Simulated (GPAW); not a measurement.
The system is Ni.

```xyz
1
Lattice="-1.3837 1.3837 1.3837 1.3837 -1.3837 1.3837 1.3837 1.3837 -1.3837" Properties=species:S:1:pos:R:3 pbc="T T T"
Ni    0.0000    0.0000    0.0000
```

This isn't the form of Ni at room conditions, which is fcc.

```yaml
Program: GPAW 26.7.0
Task: relaxation of cell and atoms
Functional: PBE
Dispersion: D4
Potentials_or_basis: GPAW PAW data sets (gpaw-data 1.2.1)
Cutoff: 600 eV
Basis: pw
k_mesh: 13 × 13 × 13
Occupations: fermi-dirac, width 0.02 eV
Spin: no spin polarisation
Hubbard_terms: Ni d U = 7 eV
```

At the start: pressure -8.0 GPa; volume 10.60 Å³/atom.

Problem. How do energy, volume and symmetry change on relaxing?

Solution. Over 4 steps the energy falls by 10.9 meV/atom and the volume is 10.17 Å³/atom (-4.0 %); space group Im-3m (No. 229, to 0.05 Å).

Step by step:
```tsv
step	energy change (eV)	largest force (eV/Å)	pressure (GPa)	volume (Å³)
1	0.0000	0.0000	-7.98	10.60
2	-0.0087	0.0000	-3.79	10.36
3	-0.0109	0.0000	0.27	10.16
4	-0.0109	0.0000	-0.01	10.17
```

Final structure:
```yaml
crystal:
  lattice:
    - [-1.36495, 1.36495, 1.36495]
    - [1.36495, -1.36495, 1.36495]
    - [1.36495, 1.36495, -1.36495]
  atoms:
    - { symbol: Ni, position: [0.00000, 0.00000, 0.00000] }
```

Caveat: the stock nickel data set gives pressures a few GPa off other programs; the real-space grid changes only in steps as the cell moves; the run has no spin polarisation; U without spin polarisation on a metal has little footing; pairwise dispersion overbinds metals, which lowers pressure and volume; the U is typed as a test and isn't derived for this compound.

Timing: the PBE+D4+U cell relaxation behind this took 23 s of wall time on one thread of AMD EPYC 9R45 (Zen 5). The host was shared with other jobs.
